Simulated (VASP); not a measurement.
# NbAl3 under changes of volume

One of the cells (16.089 Å³/atom); the others are scaled copies at fixed shape and fractional positions:

```
Nb Al
1.0
    -1.92968    1.92968    4.32088
     1.92968   -1.92968    4.32088
     1.92968    1.92968   -4.32088
Nb Al
1 3
Direct
  0.00000 0.00000 0.00000
  0.25000 0.75000 0.50000
  0.75000 0.25000 0.50000
  0.50000 0.50000 0.00000
```

The cell comes from a database or a generator and needn't be the stable form of this composition.

* Program: VASP 6.6.1
* Functional: PBE
* Potentials or basis: VASP PAW PBE potentials, release 64 (Nb_sv, Al)
* Cutoff: 520 eV
* k mesh: 10 × 10 × 10
* Occupations: fermi-dirac, width 0.05 eV
* Spin: no spin polarisation

```csv
volume (Å³/atom),energy over the lowest point (meV/atom),pressure (GPa)
14.828,38.59,11.3
15.143,19.84,7.8
15.459,7.56,4.7
16.089,0.00,-0.7
16.405,3.66,-3.0
16.720,?,?
```

Question: What does the run at 16.720 Å³/atom give?

Answer: Energy over the lowest point 11.64 meV/atom; pressure -5.1 GPa.

Worked out: A Birch-Murnaghan fit of order 3 (a polynomial in V^(-2/3)) to the other rows has its minimum at 16.00 Å³/atom with B0 = V·E''(V) = 127 GPa and B' = 4.1 at fixed shape and positions, which overstates the stiffness. It gives 11.62 meV/atom at 16.720 Å³/atom, against the run's 11.64, and -dE/dV = -5.1 GPa, against -5.1.

Energies are extrapolated to zero smearing.

Time and hardware: 6 timed runs behind this (PBE equation of state; inputs of 4 atoms) took 2.6 to 5.4 min of wall time each (median 2.7 min), on one MPI rank of Intel Xeon Platinum 8488C (Sapphire Rapids). Launch command: `mpirun -np 1 vasp_std > vasp.out`. The hosts were shared with other jobs, which can slow a run.
